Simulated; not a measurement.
**HgS (Fm-3m): energy and pressure against volume**

An exercise on one series of results from a longer session: the logs are not shown, and one member is left open.

Program: an electronic-structure code. Level of theory: DFT PBE, scalar-relativistic, plane waves, PAW. These are calculated values, not measurements.

The runs add the D3(BJ) dispersion term to the functional named.

## The system as given

It takes space group Fm-3m (No. 225, cubic). The conventional cell has a = 5.490 Å, b = 5.490 Å, c = 5.490 Å, α = 90.00°, β = 90.00°, γ = 90.00°. Hg (site symmetry m-3m) is surrounded by 6 S at 2.75 Å. S (site symmetry m-3m) is surrounded by 6 Hg at 2.75 Å.

As a file:

```
CELL_PARAMETERS angstrom
0.00000 2.74509 2.74509
2.74509 0.00000 2.74509
2.74509 2.74509 0.00000
ATOMIC_POSITIONS crystal
Hg 0.00000 0.00000 0.00000
S 0.50000 0.50000 0.50000
```

This cell comes from an earlier session at PBE: 20.686 Å³/atom at 0.04 GPa, on a 10×10×10 mesh.

Set-up of the first run:

Contents of input.yaml:

```yaml
crystal:
  lattice:
    - [0.0, 2.7079911987, 2.7079911987]
    - [2.7079911987, 0.0, 2.7079911987]
    - [2.7079911987, 2.7079911987, 0.0]
  atoms:
    - { symbol: Hg, position: [0.0, 0.0, 0.0] }
    - { symbol: S, position: [0.5, 0.5, 0.5] }
basis:
  ecutwfc: 420
  ecutrho_ratio: 4
kpoints:
  mp_grid: { grid: [12, 12, 12] }
hamiltonian:
  xc: pbe
  dispersion: d3bj
scf:
  occupations: { method: gaussian, width: 0.05 }
output:
  forces: true
  stress: true
  eigenvalues: true
```

Run with:

```
> dft run input.yaml --threads 1 --pin off --max-ram 2560MiB --backend cpu --events-out ev --progress --plain --runs-dir out
```

Steps of the session up to this table: Volume × 0.96; Volume × 1.04; Volume × 0.92; Volume × 0.88; Volume × 0.84; Volume × 0.8.

One of the session's tables, all rows but one given; the rest of the session is left out.

It belongs to the step «The curve». 

```
volume (Å³/atom)  energy above the lowest (meV/atom)  pressure (GPa)
          16.549                               300.1            29.2
          17.376                               173.4            20.2
          18.203                                87.8            13.2
          19.031                                   ?               ?
          19.858                                 6.6             3.3
          20.686                                 0.0             0.0
          21.513                                 7.1            -2.7
```

Q: Estimate the row for volume (Å³/atom) = 19.031 from the others.

Worked estimate for «energy above the lowest (meV/atom)». A straight line through the neighbours (18.203, 87.8) and (19.858, 6.6) gives 87.8 + (6.6 − 87.8) × (19.031 − 18.203) / (19.858 − 18.203) = 47.2; a parabola fitted to 4 rows on both sides gives 34.0.

The run gave: energy above the lowest (meV/atom): 34.5; pressure (GPa): 7.7. In «energy above the lowest (meV/atom)» the line misses by +12.7 and the parabola by -0.5.

To keep in mind: The k mesh is not the same at all volumes. Other structures may be lower in enthalpy at these pressures.

Cost: 7 of the runs behind this (PBE+D3(BJ) single point; inputs of 2 atoms) took 0.82 to 1.1 s of wall time each (median 0.98 s), on one thread of AMD EPYC 9R45 (Zen 5). The hosts were shared, and the program was a development build.
